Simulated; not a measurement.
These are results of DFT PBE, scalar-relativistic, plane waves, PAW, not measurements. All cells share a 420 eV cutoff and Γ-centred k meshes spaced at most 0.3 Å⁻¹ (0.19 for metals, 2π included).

These are static lattice energies at zero pressure. Larger cells and other orderings weren't all tried, so the list isn't exhaustive. The k mesh leaves about 4 meV/atom of noise in metals. Spin–orbit coupling is left out. No run is spin-polarised.

Task: Which is lower for RbAu, the NaTl (B32) or the caesium chloride structure, and by how much?

Result: The caesium chloride structure, by 120 meV/atom. It takes 36.9 Å³/atom against 32.1.

Task: Which is lower for RbAu, the rock salt or the NaTl (B32) structure, and by how much?

Result: The rock salt structure, by 105 meV/atom. It takes 45.3 Å³/atom against 32.1.

Task: Which is lower for RbAu, the rock salt or the caesium chloride structure, and by how much?

Result: The caesium chloride structure, by 15 meV/atom. It takes 36.9 Å³/atom against 45.3.

Timing: 7 of the runs behind this (PBE cell relaxation) took 6.2 to 57 s of wall time each (median 18 s), on 1 to 4 threads of various Arm Neoverse and Intel Xeon processors (where recorded). Some hosts were shared, and the program was a development build.
